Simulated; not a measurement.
## What DFT gives for Cs3AuO

```
Au O Cs
1.0
     7.81978    0.00000    0.00000
    -3.90989    6.77213    0.00000
     0.00000    0.00000    7.05079
Au O Cs
2 2 6
Direct
  0.66670 0.33330 0.25000
  0.33340 0.66670 0.75000
  0.00000 0.00000 0.00000
  0.00000 0.00000 0.50000
  0.15980 0.31960 0.25000
  0.84020 0.15980 0.75000
  0.68040 0.84020 0.25000
  0.84020 0.68040 0.75000
  0.15980 0.84020 0.25000
  0.31960 0.15980 0.75000
```

Method: PBE, no spin polarisation; PAW, plane waves to 420 eV, 4×4×4 Γ-centred mesh, cold occupations (width 0.0404 eV), atoms fixed.

Problem. Is it stable against the elements?

Solution. -0.75 eV an atom against the elements' usual phases (free molecules for gases, crystals otherwise, with no correction for O₂ or N₂), so it is bound against them; other compounds may still compete. Relaxing would lower it.

Problem. Which atom feels the largest force, and which way?

Solution. The largest is on Cs10 (and as large on other atoms): 0.07 eV/Å, components (0.06, 0.03, 0.00). It makes 141° with the line to a nearest neighbour, O3 at 2.79 Å, pointing away from it.

Problem. Is the cell too large or too small?

Solution. The pressure is 1.0 GPa (compression positive), so with the atoms held at these fractions the cell would first expand.

Problem. Is there a gap, and of what kind?

Solution. The gap is 1.50 eV, indirect (the least direct gap found is 1.51 eV).

Problem. Give the Bader charges.

Solution. Bader charges in e: Cs +0.72, Au -0.80, O -1.36. In the mean Cs gives up most and O takes most.

Problem. What do density and ELF say about some of the short contacts?

Solution. O–Cs at 2.79 Å: least valence density 0.20 e/Å³ and ELF 0.12 there, a closed-shell (ionic or weak) contact. Au–Cs at 3.91 Å: least valence density 0.05 e/Å³ and ELF 0.05 there. Both are smooth PAW fields, read partly inside the augmentation spheres.

Origin: a database entry at a rescaled volume. Caveats: no spin-orbit coupling, which can shift this gap by tenths of an eV.

Time and hardware: the run behind this (10 atoms in its input) needed 99 s of wall time on one thread (processor not recorded). The program was a development build.
